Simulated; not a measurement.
## Charge transition levels of the Li on the K site in KBr, term by term

Computed with DFT PBE, scalar-relativistic, plane waves, PAW. Run with 420 eV cutoff, 2×2×2 k-mesh, shifted by half a step, Gaussian smearing of 0.01 eV, collinear spin in charge +1, -1 alone.

Host crystal, relaxed:

```yaml
crystal:
  lattice:
    - [0.00000, 3.34997, 3.34997]
    - [3.34997, 0.00000, 3.34997]
    - [3.34997, 3.34997, 0.00000]
  atoms:
    - { symbol: K, position: [0.00000, 0.00000, 0.00000] }
    - { symbol: Br, position: [0.50000, 0.50000, 0.50000] }
```

The Li on the K site was set at (0.000, 0.000, 0.000) of the host cell, in a supercell of 32 sites (1203 Å³), relaxed at fixed cell in each charge q. The host's Kohn–Sham gap is 4.32 eV and its static dielectric constant 5.7 (mean). For each charge: the supercell's free energy over the neutral one with q electrons exchanged at the valence band top, F(q) − F(0) + qE_v; the image-charge term; and the term that aligns the potential far from the defect with the host's.

| q | F(q) − F(0) + qE_v (eV) | image charge (eV) | alignment (eV) |
| --- | --- | --- | --- |
| +1 | 0.169 | 0.346 | -0.390 |
| 0 | 0.000 | 0.000 | 0.000 |
| -1 | 4.504 | 0.346 | 0.123 |

Add the terms and find the levels between neighbouring charges, ε(q/q′) = [A(q′) − A(q)]/(q − q′), with and without the two corrections.

A(q): 0.125 eV for +1, 0.000 eV for 0, 4.973 eV for -1.
| level | corrected (eV over E_v) | uncorrected (eV) |
| --- | --- | --- |
| (+1/0) | -0.13 | -0.17 |
| (0/-1) | 4.97 | 4.50 |

As a check, a point charge in a simple cubic cell of this volume has q²αe²/(2εL) = 0.340 q² eV (e² = 14.40 eV Å, α = 2.837, L = 10.64 Å); the shape of the real cell can change it somewhat. The term grows as q², so it pushes donor levels down and acceptor levels up. The program doubts the alignment for q = +1, so levels beside it are uncertain by about that term.

Which of these charges is lowest with the Fermi level at the valence band top, at mid-gap and at the conduction band bottom?

The line A(q) + qE_F that lies lowest gives the charge: 0 at E_F = 0.00 eV, 0 at E_F = 2.16 eV, 0 at E_F = 4.32 eV. (+1/0) and (0/-1) fall outside this Kohn–Sham gap, so the change of charge isn't reached within it; the real gap is usually wider and may hold a localised level, while a level that comes from a carrier in the host's bands only marks the band edge and moves with it. In charge +1, -1 the cell has partly filled levels, from a carrier spread over the host's bands, a defect level that the small cell broadens into a band, or a degenerate defect level that the symmetric start can't split, so the levels beside it are doubtful. In charge +1 the extra carrier may sit in the host's bands, sampled away from their edge; a term of -0.13 eV would put the level beside it at that edge (it also undoes corrections that don't apply to a spread carrier) and isn't included above. In charge -1 the extra carrier may sit in the host's bands, sampled away from their edge; a term of -0.66 eV would put the level beside it at that edge (it also undoes corrections that don't apply to a spread carrier) and isn't included above. Charges beyond those computed could lie lower near the band edges.

The neutral defect forms at 0.96 eV with atoms taken from and returned to the elements. What are the formation energies at those three Fermi levels, and what share of sites would hold the defect at 1200 K with E_F at mid-gap, if the host still stood at that temperature?

E_f = E_f(0) + A(q) + qE_F = 0.96, 0.96, 0.96 eV. In the dilute limit the share is exp(−E_f/k_BT) = exp(−0.960/0.1034) = 9.3×10⁻⁵, leaving out degeneracy and vibrational entropy. Both elements stand at their elemental potentials, a limit that the host or competing compounds often put out of reach. The small cell and the narrow Kohn–Sham gap leave errors of tenths of an eV or more, which change the share by orders of magnitude.

Run times: 7 of the runs behind this took 3.3 to 64 s of wall time each (median 11 s), on 1 to 4 threads of Arm Neoverse V2 or Intel Xeon Platinum 8581C (Emerald Rapids), where recorded. For example: PBE single point, 6.9 s on 4 threads; PBE relaxation (3 runs), 33 to 64 s each on 4 threads. Launch command of the longest: `dft run input.yaml --threads 4 --pin off --max-ram 6144MiB --backend cpu --events-out ev --progress --plain --runs-dir out`. This isn't a like-for-like benchmark. Some machines were shared, so the times are rough. The program was a development build.
